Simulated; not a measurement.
**Mo2N: how the plane-wave cutoff moves the results**

Theory: DFT r2SCAN, scalar-relativistic, plane waves, PAW.

```
Mo N
1.0
     1.36463    0.79982    4.98024
    -1.49015    0.83949    5.00980
    -0.02840   -1.71294    5.00727
Mo N
2 1
Direct
  0.21395 0.26603 0.25382
  0.75505 0.75269 0.76379
  0.99874 0.00149 0.98729
```

```json
{"Γ-centred k-mesh": "12×12×12", "occupation rule": "Gaussian smearing, 0.1 eV", "spin treatment": "unpolarised", "valence charge of the PAW sets": "Mo 14, N 5"}
```

The atoms are held and the plane-wave cutoff is swept. Energies are extrapolated to zero smearing and count from the reference run, 600 eV. The cell was strained and its atoms displaced at random, so that forces don't vanish. Pressure is positive in compression and holds a correction for the finite cutoff (Pulay stress).

Times are rough; the reference took 120 s on 1 thread of Intel(R) Xeon(R) Platinum 8259CL CPU @ 2.50GHz (Skylake/Cascade Lake), with other jobs on the host, peak memory 1.3 GiB.

(1) Tried: 200, 250, 300, 350, 500, 600 eV. From which plane-wave cutoff on does the energy per atom stay within 100, 10 and 1 meV of the reference?

## Answers

(1) 350 for 100 meV, 500 for 10 meV, none but the reference for 1 meV. The reference itself isn't shown to be converged. At 500 eV, where the energy is within 10 meV, force components already agree to within 0.002 eV/Å, where the largest force is 1.341 eV/Å.

```csv
cutoff (eV),ΔE (meV/atom),P (GPa),largest change of a force component (eV/Å),plane waves at Γ,wall time (s)
200,3344,3.73,1.438,233,36
250,691,-4.77,0.361,331,45
300,142,-1.05,0.101,423,57
350,26.3,-0.74,0.019,541,66
500,1.83,-0.86,0.002,915,99
600,0.00,-0.86,0.000,1205,120
```